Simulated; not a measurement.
Input file:

```yaml
crystal:
  lattice:
    - [8.0103882437, 0.0, 0.0]
    - [0.0, 11.3283996941, 0.0]
    - [0.0, 0.0, 26.9028911828]
  atoms:
    - { symbol: Al, position: [0.25, 0.75, 0.2973658089] }
    - { symbol: Al, position: [0.25, 0.25, 0.2973658089] }
    - { symbol: Al, position: [0.75, 0.75, 0.2973658089] }
    - { symbol: Al, position: [0.75, 0.25, 0.2973658089] }
    - { symbol: As, position: [0.5, 0.125, 0.2973658089] }
    - { symbol: As, position: [0.5, 0.625, 0.2973658089] }
    - { symbol: As, position: [0.0, 0.125, 0.2973658089] }
    - { symbol: As, position: [0.0, 0.625, 0.2973658089] }
    - { symbol: Al, position: [0.5, 0.5, 0.3718037958] }
    - { symbol: Al, position: [0.5, 0.0, 0.3718037958] }
    - { symbol: Al, position: [0.0, 0.5, 0.3718037958] }
    - { symbol: Al, position: [0.0, 0.0, 0.3718037958] }
    - { symbol: As, position: [0.75, 0.875, 0.3718037958] }
    - { symbol: As, position: [0.75, 0.375, 0.3718037958] }
    - { symbol: As, position: [0.25, 0.875, 0.3718037958] }
    - { symbol: As, position: [0.25, 0.375, 0.3718037958] }
    - { symbol: Al, position: [0.75, 0.2516784721, 0.4499192961] }
    - { symbol: Al, position: [0.75, 0.7516784721, 0.4499192961] }
    - { symbol: Al, position: [0.25, 0.2516784721, 0.4499192961] }
    - { symbol: Al, position: [0.25, 0.7516784721, 0.4499192961] }
    - { symbol: As, position: [0.0, 0.6274176715, 0.4465381998] }
    - { symbol: As, position: [0.0, 0.1274176715, 0.4465381998] }
    - { symbol: As, position: [0.5, 0.6274176715, 0.4465381998] }
    - { symbol: As, position: [0.5, 0.1274176715, 0.4465381998] }
    - { symbol: Al, position: [0.0, -0.0363288165, 0.5036506833] }
    - { symbol: Al, position: [0.0, 0.4636711835, 0.5036506833] }
    - { symbol: Al, position: [0.5, -0.0363288165, 0.5036506833] }
    - { symbol: Al, position: [0.5, 0.4636711835, 0.5036506833] }
    - { symbol: As, position: [0.25, 0.3592405082, 0.5293829092] }
    - { symbol: As, position: [0.25, 0.8592405082, 0.5293829092] }
    - { symbol: As, position: [0.75, 0.3592405082, 0.5293829092] }
    - { symbol: As, position: [0.75, 0.8592405082, 0.5293829092] }
    - { symbol: O, position: [0.1592838283, 0.6643785385, 0.6359216444] }
    - { symbol: C, position: [0.2140598582, 0.6690466334, 0.5869269103] }
    - { symbol: O, position: [0.3667944135, 0.6820720656, 0.5773628824] }
    - { symbol: H, position: [0.2410405195, 0.6713553366, 0.6645022157] }
    - { symbol: H, position: [0.125, 0.6614558459, 0.5568892465] }
basis:
  ecutwfc: 420
kpoints:
  mp_grid: { grid: [2, 2, 1] }
hamiltonian:
  xc: pbe
  dispersion: d3bj
scf:
  occupations: { method: gaussian, width: 0.05 }
output:
  forces: true
  eigenvalues: true
relax:
  adjacent_minimum: "off"
  f_tol: 0.04
  max_steps: 100
  constraints: [{ sites: [0, 1, 2, 3, 4, 5, 6, 7, 8, 9, 10, 11, 12, 13, 14, 15] }]
efield:
  axis: 3
  dipole_correction: true
  ramp_width: 0.04
```

Run as
```bash
dft run input.yaml --threads 4 --pin off --max-ram 10240MiB --backend cpu --events-out ev --progress --plain --runs-dir out
```

Computed with DFT PBE+D3(BJ), scalar-relativistic, plane waves, PAW.

Abridged output:

```
Pseudopotentials: kind: paw
Pseudopotential: Al, paw, valence charge 3, recommended cutoff 420 eV (normal)
Pseudopotential: As, paw, valence charge 15, recommended cutoff 420 eV (normal)
Pseudopotential: O, paw, valence charge 6, recommended cutoff 420 eV (normal)
Pseudopotential: C, paw, valence charge 4, recommended cutoff 420 eV (normal)
Pseudopotential: H, paw, valence charge 1, recommended cutoff 420 eV (normal)
Functional definition: PBE
Crystal: 37 atoms, lattice volume = 2441.300 Å³
Basis set: ecut = 420 eV, 47747 PW (Γ), exchange–correlation on 108×160×360 points (8 copies of the dense FFT grid, shifted against one another)
Bands: 190, of which v1, the nominal top of the filled ones, is band 153 counted from 1 (152 counted from 0)
Symmetry: 1 space group operations
Space group: P1 (ITA 1), of the structure as read, at distance tolerance 1.3e-4 Å
k-points: 4
Initial density: superposition of atomic densities (neutral atoms: chi_scale 0, normalization atom), corrected by the library's trained network
Initial wavefunctions: pseudopotential atomic-orbital guess
Functional: x = pbe(κ = 0.804, μ = 0.21951497), c = pbe(β = 0.06672455)
SCF iter   1: F=—  HF=-87725.603407 eV  |F-HF|=—  |Δ(HF+E_count)|=         —  Δρ=1.80e-3  dr2=2.87e-1  ethr=1.77e-3  p=0.043 e·Å  D=3.19e-3 V/Å  ΔV_dip=-0.09 eV  dr2_dipole=7.67e-3  V_vac-E_F(+/−)=4.40/4.48 eV  ⟨swp⟩=7.8  Hψ=3248  notcnv=0  defer=16
efield: sawtooth ramp at fractional position 0.9609 (placed from the atoms, in the widest stretch of the axis that holds none; the zero of the levels goes with the place), width 0.0400; the density the first Hamiltonian is built on has a dipole p = 0.043 e·Å; the dipole correction subtracts the counter field D = 3.19e-3 V/Å, which shifts the + side's vacuum level by -0.09 eV against the − side's; the planar-averaged density in the ramp window peaks in size at 5.0e-6 e/Å³
SCF iter   2: F=—  HF=-87725.567933 eV  |F-HF|=—  |Δ(HF+E_count)|=   3.55e-2  Δρ=1.22e-3  dr2=1.42e-1  ethr=9.39e-5  p=-0.009 e·Å  D=-6.54e-4 V/Å  ΔV_dip=0.02 eV  dr2_dipole=5.33e-2  V_vac-E_F(+/−)=4.34/4.32 eV  ⟨swp⟩=2.2  Hψ=1189  notcnv=0  defer=129
SCF iter   3: F=—  HF=-87725.560902 eV  |F-HF|=—  |Δ(HF+E_count)|=   7.03e-3  Δρ=7.24e-4  dr2=9.85e-2  ethr=4.64e-5  p=0.188 e·Å  D=1.40e-2 V/Å  ΔV_dip=-0.38 eV  dr2_dipole=2.57e-2  V_vac-E_F(+/−)=4.04/4.41 eV  ⟨swp⟩=2.0  Hψ=938  notcnv=0  defer=129
SCF iter   4: F=—  HF=-87725.552355 eV  |F-HF|=—  |Δ(HF+E_count)|=   8.55e-3  Δρ=4.35e-4  dr2=8.57e-3  ethr=3.22e-5  p=0.145 e·Å  D=1.08e-2 V/Å  ΔV_dip=-0.29 eV  dr2_dipole=2.94e-4  V_vac-E_F(+/−)=4.05/4.34 eV  ⟨swp⟩=1.0  Hψ=876  notcnv=0  defer=129
SCF iter   5: F=—  HF=-87725.552531 eV  |F-HF|=—  |Δ(HF+E_count)|=   1.75e-4  Δρ=1.87e-4  dr2=1.16e-3  ethr=2.80e-6  p=0.159 e·Å  D=1.18e-2 V/Å  ΔV_dip=-0.32 eV  dr2_dipole=4.83e-5  V_vac-E_F(+/−)=4.01/4.32 eV  ⟨swp⟩=2.0  Hψ=922  notcnv=0  defer=129
SCF iter   6: F=—  HF=-87725.552717 eV  |F-HF|=—  |Δ(HF+E_count)|=   1.87e-4  Δρ=8.08e-5  dr2=1.56e-4  ethr=3.80e-7  p=0.161 e·Å  D=1.20e-2 V/Å  ΔV_dip=-0.32 eV  dr2_dipole=9.17e-8  V_vac-E_F(+/−)=3.99/4.32 eV  ⟨swp⟩=2.0  Hψ=922  notcnv=0  defer=129
SCF iter   7: F=-87725.552788 eV  HF=-87725.552775 eV  |F-HF|=1.31e-5  |Δ(HF+E_count)|=   5.75e-5  Δρ=2.65e-5  dr2=1.83e-5  ethr=1.31e-8  p=0.162 e·Å  D=1.20e-2 V/Å  ΔV_dip=-0.32 eV  dr2_dipole=4.14e-7  V_vac-E_F(+/−)=3.99/4.31 eV  ⟨swp⟩=16.2  Hψ=4201  notcnv=0
SCF 1 converged in 7 iterations: F = -87725.552788 eV  dr2 = 1.83e-5
relax step   1: F+E_penalty+E_count = -87725.55278776 eV  Δ(F+E_penalty+E_count) = +0.000e0 eV  max|allowed force component| = 4.624e0 eV/Å  Δτ_max = 0.0000 Å  (7 SCF iters, dr2 threshold 4.00e-5 eV, accepted)
Initial density: handed on by an earlier stage of this run
Initial wavefunctions: those handed on with the density
SCF iter   1: F=—  HF=-87726.395518 eV  |F-HF|=—  |Δ(HF+E_count)|=         —  Δρ=5.24e-3  dr2=3.12e-1  ethr=1.01e-4  p=0.162 e·Å  D=1.20e-2 V/Å  ΔV_dip=-0.32 eV  dr2_dipole=1.40e-3  V_vac-E_F(+/−)=3.99/4.32 eV  ⟨swp⟩=1.8  Hψ=2588  notcnv=0  defer=126
efield: sawtooth ramp at fractional position 0.9609 (handed on by an earlier solve), width 0.0400; the density the first Hamiltonian is built on has a dipole p = 0.162 e·Å; the dipole correction subtracts the counter field D = 1.20e-2 V/Å, which shifts the + side's vacuum level by -0.32 eV against the − side's; the planar-averaged density in the ramp window peaks in size at 3.0e-7 e/Å³
SCF iter   2: F=—  HF=-87726.318478 eV  |F-HF|=—  |Δ(HF+E_count)|=   7.70e-2  Δρ=2.24e-3  dr2=5.26e-2  ethr=1.01e-4  p=0.113 e·Å  D=8.35e-3 V/Å  ΔV_dip=-0.22 eV  dr2_dipole=2.34e-3  V_vac-E_F(+/−)=4.08/4.30 eV  ⟨swp⟩=2.0  Hψ=918  notcnv=0  defer=126
SCF iter   3: F=—  HF=-87726.324775 eV  |F-HF|=—  |Δ(HF+E_count)|=   6.30e-3  Δρ=1.08e-3  dr2=8.37e-2  ethr=1.72e-5  p=0.193 e·Å  D=1.43e-2 V/Å  ΔV_dip=-0.38 eV  dr2_dipole=2.42e-2  V_vac-E_F(+/−)=3.98/4.36 eV  ⟨swp⟩=2.8  Hψ=1172  notcnv=0  defer=129
SCF iter   4: F=—  HF=-87726.315312 eV  |F-HF|=—  |Δ(HF+E_count)|=   9.46e-3  Δρ=3.80e-4  dr2=1.16e-2  ethr=1.72e-5  p=0.093 e·Å  D=6.90e-3 V/Å  ΔV_dip=-0.19 eV  dr2_dipole=3.96e-3  V_vac-E_F(+/−)=4.12/4.30 eV  ⟨swp⟩=2.0  Hψ=942  notcnv=0  defer=129
SCF iter   5: F=—  HF=-87726.314413 eV  |F-HF|=—  |Δ(HF+E_count)|=   8.99e-4  Δρ=2.72e-4  dr2=1.39e-3  ethr=3.79e-6  p=0.125 e·Å  D=9.28e-3 V/Å  ΔV_dip=-0.25 eV  dr2_dipole=4.43e-5  V_vac-E_F(+/−)=4.07/4.32 eV  ⟨swp⟩=2.0  Hψ=1093  notcnv=0  defer=129
SCF iter   6: F=—  HF=-87726.314284 eV  |F-HF|=—  |Δ(HF+E_count)|=   1.29e-4  Δρ=5.39e-5  dr2=5.47e-5  ethr=4.53e-7  p=0.121 e·Å  D=9.00e-3 V/Å  ΔV_dip=-0.24 eV  dr2_dipole=6.27e-7  V_vac-E_F(+/−)=4.07/4.31 eV  ⟨swp⟩=2.0  Hψ=911  notcnv=0  defer=129
SCF iter   7: F=-87726.314300 eV  HF=-87726.314300 eV  |F-HF|=6.70e-7  |Δ(HF+E_count)|=   1.57e-5  Δρ=1.68e-5  dr2=8.20e-6  ethr=1.79e-8  p=0.121 e·Å  D=8.97e-3 V/Å  ΔV_dip=-0.24 eV  dr2_dipole=6.40e-8  V_vac-E_F(+/−)=4.07/4.31 eV  ⟨swp⟩=15.2  Hψ=3463  notcnv=0
SCF 2 converged in 7 iterations: F = -87726.314300 eV  dr2 = 8.20e-6
relax step   2: F+E_penalty+E_count = -87726.31429952 eV  Δ(F+E_penalty+E_count) = -7.615e-1 eV  max|allowed force component| = 2.361e0 eV/Å  Δτ_max = 0.1949 Å  (7 SCF iters, dr2 threshold 1.00e-4 eV, accepted)
SCF iter   1: F=—  HF=-87726.660102 eV  |F-HF|=—  |Δ(HF+E_count)|=         —  Δρ=5.02e-3  dr2=2.77e-1  ethr=7.88e-4  p=0.121 e·Å  D=8.97e-3 V/Å  ΔV_dip=-0.24 eV  dr2_dipole=2.67e-5  V_vac-E_F(+/−)=4.07/4.32 eV  ⟨swp⟩=3.0  Hψ=1675  notcnv=0  defer=120
   ...
SCF iter   5: F=-87727.658461 eV  HF=-87727.658461 eV  |F-HF|=3.61e-7  |Δ(HF+E_count)|=   4.52e-6  Δρ=1.31e-5  dr2=2.46e-6  ethr=1.13e-9  p=0.193 e·Å  D=1.43e-2 V/Å  ΔV_dip=-0.39 eV  dr2_dipole=2.32e-9  V_vac-E_F(+/−)=3.94/4.33 eV  ⟨swp⟩=10.5  Hψ=3419  notcnv=0
SCF 33 converged in 5 iterations: F = -87727.658461 eV  dr2 = 2.46e-6
relax step  33: F+E_penalty+E_count = -87727.65846113 eV  Δ(F+E_penalty+E_count) = -3.663e-4 eV  max|allowed force component| = 1.516e-2 eV/Å  Δτ_max = 0.0171 Å  (5 SCF iters, dr2 threshold 3.46e-6 eV, accepted)
SCF iter   1: F=—  HF=-87727.658372 eV  |F-HF|=—  |Δ(HF+E_count)|=         —  Δρ=1.31e-5  dr2=2.52e-6  ethr=8.21e-10  p=0.193 e·Å  D=1.43e-2 V/Å  ΔV_dip=-0.39 eV  dr2_dipole=5.16e-9  V_vac-E_F(+/−)=3.94/4.33 eV  ⟨swp⟩=1.0  Hψ=1784  notcnv=0
efield: sawtooth ramp at fractional position 0.9609 (handed on by an earlier solve), width 0.0400; the density the first Hamiltonian is built on has a dipole p = 0.193 e·Å; the dipole correction subtracts the counter field D = 1.43e-2 V/Å, which shifts the + side's vacuum level by -0.39 eV against the − side's; the planar-averaged density in the ramp window peaks in size at 1.4e-7 e/Å³
SCF iter   2: F=—  HF=-87727.658462 eV  |F-HF|=—  |Δ(HF+E_count)|=   8.97e-5  Δρ=6.36e-6  dr2=7.17e-7  ethr=8.21e-10  p=0.193 e·Å  D=1.43e-2 V/Å  ΔV_dip=-0.39 eV  dr2_dipole=5.77e-8  V_vac-E_F(+/−)=3.94/4.33 eV  ⟨swp⟩=3.0  Hψ=938  notcnv=0
SCF iter   3: F=—  HF=-87727.658462 eV  |F-HF|=—  |Δ(HF+E_count)|=   1.45e-7  Δρ=3.13e-6  dr2=5.74e-7  ethr=2.34e-10  p=0.193 e·Å  D=1.43e-2 V/Å  ΔV_dip=-0.39 eV  dr2_dipole=1.53e-7  V_vac-E_F(+/−)=3.94/4.33 eV  ⟨swp⟩=2.0  Hψ=933  notcnv=0
SCF iter   4: F=—  HF=-87727.658462 eV  |F-HF|=—  |Δ(HF+E_count)|=   7.70e-8  Δρ=1.79e-6  dr2=4.57e-7  ethr=1.88e-10  p=0.193 e·Å  D=1.43e-2 V/Å  ΔV_dip=-0.39 eV  dr2_dipole=1.63e-7  V_vac-E_F(+/−)=3.94/4.33 eV  ⟨swp⟩=2.0  Hψ=849  notcnv=0
SCF iter   5: F=-87727.658462 eV  HF=-87727.658462 eV  |F-HF|=2.03e-8  |Δ(HF+E_count)|=   4.16e-8  Δρ=5.17e-7  dr2=2.34e-8  ethr=3.27e-11  p=0.193 e·Å  D=1.43e-2 V/Å  ΔV_dip=-0.39 eV  dr2_dipole=6.71e-9  V_vac-E_F(+/−)=3.94/4.33 eV  ⟨swp⟩=6.0  Hψ=2383  notcnv=0
SCF 34 converged in 5 iterations: F = -87727.658462 eV  dr2 = 2.34e-8
relax step  34: F+E_penalty+E_count = -87727.65846172 eV  Δ(F+E_penalty+E_count) = -5.963e-7 eV  max|allowed force component| = 1.507e-2 eV/Å  Δτ_max = 0.0000 Å  (5 SCF iters, accepted)
SCF converged after 5 iterations
Free energy (F): -87727.658462 eV
Harris-Foulkes:  -87727.658462 eV  (|F-HF|=2.03e-8)
Internal energy: -87727.658462 eV  (E = F + TS)
E sigma→0 (E₀):  -87727.658462 eV
Fermi energy:    -0.682523 eV
Dipole field:    D = 0.014357 V/Å  (p = 0.193694 e·Å, saw-weighted, corrected)
Work function:   Φ+ = 3.9425 eV   Φ− = 4.3287 eV
Levels:          The Fermi level and band energies are counted from a zero that moves with the ramp; work functions are not
--- Per-component energies (eV) ---
  E_band       = -6625.923410
  E_kinetic    = 2467.790111
  E_local      = -227893.918438  (includes V_loc(G=0)·N_el)
  E_nonlocal   = -10433.738929
  E_hartree    = 113819.959931
  E_xc         = -2101.137186
  E_vxc        = -1980.906392  (∫ρ·V_xc dr)
  E_paw        = -37261.257608  (= ΣΔE_a)
  E_vpaw       = 3567.873871  (= ΣTr[D̂ρ^β])
  E_aug_tail   = 0.002608  (compensation charges beyond the density's cutoff)
  E_efield     = 0.001390  (sawtooth field / dipole correction)
  E_vefield    = 7.060004  (∫n·V_field dr)
  E_ewald      = 73682.191239
  E_disp       = -7.551579  (pairwise vdW)
  E_smearing   =  0.000000  (= −TS)
--- Forces (eV/Å), atoms counted from 1 ---
  atom   1  Al     0.02868826    -1.10047958     1.33087890
  atom   2  Al    -0.00486783    -1.06103472     1.35952278
  atom   3  Al    -0.02822596    -1.11748169     1.31649342
  atom   4  Al     0.00367171    -1.05313829     1.35469607
  atom   5  As     0.00290658     0.31464115    -1.25676528
  atom   6  As     0.00435030     0.37584217    -1.29663551
  atom   7  As    -0.00522071     0.30630919    -1.25501075
  atom   8  As    -0.00111724     0.35402447    -1.25075704
  atom   9  Al    -0.01314161     0.35504982     0.06042962
  atom  10  Al    -0.02307300     0.41201174     0.06166358
  atom  11  Al     0.00179288     0.41657169     0.14346324
  atom  12  Al     0.03119897     0.41661864     0.07761493
  atom  13  As     0.00760440     0.34933262    -0.11185145
  atom  14  As     0.01140001     0.33685763    -0.19797178
  atom  15  As    -0.01002346     0.33365435    -0.16187967
  atom  16  As    -0.00811095     0.35506293    -0.17028436
  atom  17  Al    -0.00427469     0.00041952     0.00444989
  atom  18  Al     0.00162874     0.00552408     0.00171406
  atom  19  Al     0.00513631    -0.00181050    -0.01506950
  atom  20  Al     0.00067137     0.00037730    -0.00648773
  atom  21  As     0.00077231     0.00034677     0.00297313
  atom  22  As     0.00112152     0.00281568     0.00078530
  atom  23  As    -0.00233083    -0.00135343     0.00463394
  atom  24  As    -0.00434476    -0.00160333    -0.00201865
  atom  25  Al    -0.00269062    -0.00282127     0.00157271
  atom  26  Al    -0.00137206     0.00310174     0.00329573
  atom  27  Al     0.00313811     0.00242711    -0.00362179
  atom  28  Al    -0.00261634     0.00087329    -0.01050188
  atom  29  As     0.00039488     0.00694736     0.00665053
  atom  30  As     0.00086259    -0.00117558     0.00342398
  atom  31  As     0.00353697    -0.00306311    -0.00088741
  atom  32  As     0.00142924    -0.00349978    -0.00230451
  atom  33  O     -0.00427250    -0.00269380     0.00617664
  atom  34  C      0.00428199     0.00030573    -0.00975902
  atom  35  O     -0.00117590    -0.00050808     0.00853782
  atom  36  H      0.00014823    -0.00008825    -0.00079768
  atom  37  H      0.00214140     0.00167200     0.00345847
--- Band table (eV) ---
  k-point 0: bands = ["-35.7883", "-35.7830", "-35.7736", "-35.7688", "-35.7631", "-35.7609", "-35.7549", "-35.7539", "-35.7515", "-35.7513", "-35.7405", "-35.7378", "-35.7375", "-35.7343", "-35.7339", "-35.7313", "-35.7307", "-35.7288", "-35.7250", "-35.7226", "-35.7164", "-35.7152", "-35.7132", "-35.7125", "-35.7105", "-35.7082", "-35.7079", "-35.7017", "-35.6994", "-35.6987", "-35.6965", "-35.6954", "-35.6928", "-35.6830", "-35.6749", "-35.6236", "-35.6113", "-35.5918", "-35.5903", "-35.5861", "-35.5807", "-35.5805", "-35.5727", "-35.5706", "-35.5703", "-35.5624", "-35.5586", "-35.5457", "-35.5343", "-35.5282", "-35.2689", "-35.2558", "-35.2406", "-35.2403", "-35.2359", "-35.2357", "-35.2 ...
  k-point 1: bands = ["-35.7883", "-35.7830", "-35.7736", "-35.7688", "-35.7631", "-35.7609", "-35.7549", "-35.7539", "-35.7515", "-35.7513", "-35.7405", "-35.7378", "-35.7375", "-35.7343", "-35.7339", "-35.7313", "-35.7307", "-35.7288", "-35.7250", "-35.7226", "-35.7164", "-35.7152", "-35.7132", "-35.7125", "-35.7105", "-35.7082", "-35.7079", "-35.7017", "-35.6994", "-35.6987", "-35.6965", "-35.6954", "-35.6928", "-35.6830", "-35.6749", "-35.6236", "-35.6113", "-35.5918", "-35.5903", "-35.5861", "-35.5807", "-35.5805", "-35.5727", "-35.5706", "-35.5703", "-35.5624", "-35.5586", "-35.5457", "-35.5343", "-35.5282", "-35.2689", "-35.2558", "-35.2406", "-35.2403", "-35.2359", "-35.2357", "-35.2 ...
  k-point 2: bands = ["-35.7883", "-35.7830", "-35.7736", "-35.7688", "-35.7631", "-35.7609", "-35.7549", "-35.7539", "-35.7515", "-35.7513", "-35.7405", "-35.7378", "-35.7375", "-35.7343", "-35.7339", "-35.7313", "-35.7306", "-35.7288", "-35.7250", "-35.7226", "-35.7163", "-35.7151", "-35.7132", "-35.7126", "-35.7105", "-35.7082", "-35.7079", "-35.7017", "-35.6994", "-35.6987", "-35.6965", "-35.6954", "-35.6929", "-35.6830", "-35.6749", "-35.6236", "-35.6113", "-35.5918", "-35.5903", "-35.5861", "-35.5807", "-35.5805", "-35.5727", "-35.5707", "-35.5703", "-35.5624", "-35.5586", "-35.5457", "-35.5343", "-35.5282", "-35.2689", "-35.2558", "-35.2406", "-35.2403", "-35.2359", "-35.2357", "-35.2 ...
  k-point 3: bands = ["-35.7883", "-35.7830", "-35.7736", "-35.7688", "-35.7631", "-35.7609", "-35.7549", "-35.7539", "-35.7515", "-35.7513", "-35.7405", "-35.7378", "-35.7375", "-35.7343", "-35.7339", "-35.7313", "-35.7306", "-35.7288", "-35.7250", "-35.7226", "-35.7163", "-35.7152", "-35.7132", "-35.7126", "-35.7105", "-35.7082", "-35.7079", "-35.7017", "-35.6994", "-35.6987", "-35.6965", "-35.6954", "-35.6929", "-35.6830", "-35.6749", "-35.6236", "-35.6113", "-35.5918", "-35.5903", "-35.5861", "-35.5807", "-35.5805", "-35.5727", "-35.5707", "-35.5703", "-35.5624", "-35.5586", "-35.5457", "-35.5343", "-35.5282", "-35.2689", "-35.2558", "-35.2406", "-35.2403", "-35.2359", "-35.2357", "-35.2 ...
--- Relaxed structure (34 steps of the walk, 33 accepted, 0 SCFs on fresh bases) ---
  F+E_penalty+E_count = -87727.65846172 eV   max|allowed force component| = 1.507e-2 eV/Å
  atoms:
    - { symbol: Al, position: [0.24999999, 0.74999999, 0.29736580] }
    - { symbol: Al, position: [0.24999999, 0.24999999, 0.29736580] }
    - { symbol: Al, position: [0.74999999, 0.74999999, 0.29736580] }
    - { symbol: Al, position: [0.74999999, 0.24999999, 0.29736580] }
    - { symbol: As, position: [0.49999999, 0.12499999, 0.29736580] }
    - { symbol: As, position: [0.49999999, 0.62499999, 0.29736580] }
    - { symbol: As, position: [0.0, 0.12499999, 0.29736580] }
    - { symbol: As, position: [0.0, 0.62499999, 0.29736580] }
    - { symbol: Al, position: [0.49999999, 0.49999999, 0.37180379] }
    - { symbol: Al, position: [0.49999999, 0.0, 0.37180379] }
    - { symbol: Al, position: [0.0, 0.49999999, 0.37180379] }
    - { symbol: Al, position: [0.0, 0.0, 0.37180379] }
    - { symbol: As, position: [0.74999999, 0.87499999, 0.37180379] }
    - { symbol: As, position: [0.74999999, 0.37499999, 0.37180379] }
    - { symbol: As, position: [0.24999999, 0.87499999, 0.37180379] }
    - { symbol: As, position: [0.24999999, 0.37499999, 0.37180379] }
    - { symbol: Al, position: [0.75064602, 0.25282654, 0.45011391] }
    - { symbol: Al, position: [0.74684701, 0.74760132, 0.44858799] }
    - { symbol: Al, position: [0.25084920, 0.25536919, 0.45092560] }
    - { symbol: Al, position: [0.25150900, 0.74936943, 0.44901577] }
    - { symbol: As, position: [-0.00022218, 0.62607807, 0.44742485] }
    - { symbol: As, position: [0.00169413, 0.12876907, 0.44615365] }
    - { symbol: As, position: [0.49871760, 0.62318913, 0.44621426] }
    - { symbol: As, position: [0.49942071, 0.12967656, 0.44581806] }
    - { symbol: Al, position: [0.00510840, -0.03264634, 0.50371668] }
    - { symbol: Al, position: [0.00013333, 0.46123389, 0.50480752] }
    - { symbol: Al, position: [0.49629655, -0.03244293, 0.50282461] }
    - { symbol: Al, position: [0.50321827, 0.48116731, 0.51454440] }
    - { symbol: As, position: [0.25256813, 0.36163325, 0.53015759] }
    - { symbol: As, position: [0.25085883, 0.85886387, 0.52901049] }
    - { symbol: As, position: [0.75003548, 0.35772543, 0.52900818] }
    - { symbol: As, position: [0.75016629, 0.86530133, 0.52665652] }
    - { symbol: O, position: [0.55791418, 0.74376016, 0.61900719] }
    - { symbol: C, position: [0.48479191, 0.64932440, 0.60234757] }
    - { symbol: O, position: [0.53536548, 0.59427018, 0.56545408] }
    - { symbol: H, position: [0.64358107, 0.77276436, 0.59336726] }
    - { symbol: H, position: [0.37575139, 0.62104853, 0.62413951] }
```

The relaxation met its thresholds.

The run took 24 min on 4 threads of Arm Neoverse V2, with other jobs on the host, peak memory 8 GiB.